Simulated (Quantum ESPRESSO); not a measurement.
Runs of Quantum ESPRESSO 7.5 on LaSb. The structure is cubic, space group Fm-3m (No. 225). The conventional cell has a = 6.490 Å, b = 6.490 Å, c = 6.490 Å, α = 90.00°, β = 90.00°, γ = 90.00°. Around La (site symmetry m-3m) lie 6 Sb at 3.25 Å. Sb (site symmetry m-3m) has 6 La at 3.25 Å as nearest neighbours. 

```csv
task,level,potentials or basis,cell,k mesh,cutoff (eV),SCF threshold,symmetry,form of the LDA correlation,gap on the mesh (eV),pressure (GPa),V0 of scaled cells (Å³/atom),B0 (GPa)
band structure,PBEsol,GBRV 1.5 PBEsol,as given,7 × 7 × 7,612,4e-10 Ry,-,-,none,-1.0,-,-
single point,PBEsol,GBRV 1.5 PBEsol,"atoms moved at random, drawn with an rms of 0.05 Å",7 × 7 × 7,612,4e-10 Ry,-,-,none,-1.0,-,-
single point,PBEsol,GBRV 1.5 PBEsol,as given,7 × 7 × 7,612,4e-10 Ry,-,-,none,-1.0,-,-
band structure,r2SCAN,SG15 PBE 1.2,as given,5 × 5 × 5,952,1e-08 Ry,off,-,none,(b),-,-
equation of state,r2SCAN,SG15 PBE 1.2,as given,5 × 5 × 5,952,1e-08 Ry,off,-,-,-,(a),58
equation of state,LDA,GBRV 1.5 LDA,as given,7 × 7 × 7,612,4e-10 Ry,-,PZ81,-,-,32.82,62
equation of state,PBEsol,GBRV 1.5 PBEsol,as given,7 × 7 × 7,612,4e-10 Ry,-,-,-,-,33.61,58
band structure,LDA,GBRV 1.5 LDA,as given,7 × 7 × 7,612,4e-10 Ry,-,PZ81,none,-2.4,-,-
```

Alike in all rows: no spin polarisation; smearing fermi-dirac 0.05 eV.

**Question.** Fill in the values left out.

**Answer.** (a) 34.68; (b) 0.9.

Caveats: some levels on the path didn't converge (some runs); spin-orbit coupling is left out, which moves the levels of the heavy elements (some runs); the potentials were made for another functional, which shifts forces and pressure (some runs).

A k mesh can miss the band edges, and the runs leave out spin-orbit coupling on La, Sb.

A gap of «none» marks a metal or a gap under the smearing width.

Wall times with 2 atoms in the input: PBEsol single point (2 runs), 21 to 53 s each on 2 MPI ranks; LDA band structure, 38 s on 2 MPI ranks; PBEsol band structure, 40 s on 2 MPI ranks; LDA equation of state, 1.9 min on 2 MPI ranks; PBEsol equation of state, 2 min on 2 MPI ranks; r2SCAN band structure, 4.9 min on 4 MPI ranks; r2SCAN equation of state, 13 min on 2 MPI ranks. They ran on Intel Xeon 6975P-C (Granite Rapids) or Intel Xeon Platinum 8375C (Ice Lake). Each time covers all that its run computed. The hosts were shared with other jobs.
